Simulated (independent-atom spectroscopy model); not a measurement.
X-ray fluorescence of Rb₂PdCl₆

Material: Rb₂PdCl₆, density 3.265 g/cm³ (from a cell in the Crystallography Open Database). Calculated with the Sherman equation for a thick sample under monochromatic light: primary fluorescence only, ideal detector. Only a fixed set of main lines is modelled (Kα, Kβ; from Sc Lℓ, Lη, Lα, Lβ1-4,6,15, Lγ1-3; from Gd Mα and Mβ, which are rough), and Siegbahn partners within 80 eV are merged at their weighted mean. Lines under 1 keV or 0.3 % are left out.

Conditions: 17.479 keV photons, incidence 45°, take-off 45° from the surface.

```
energy (keV)  assignment  relative intensity  depth (μm)
      13.375    Rb Kα1,2               100.0          31
      14.958    Rb Kβ1,3                17.6          35
      15.185      Rb Kβ2                 2.0          35
```

The depth is the 1/e sampling depth of each line in this geometry.

No peak is listed for Pd, Cl: its lines are not excited, lie outside the range or fall under the cut.
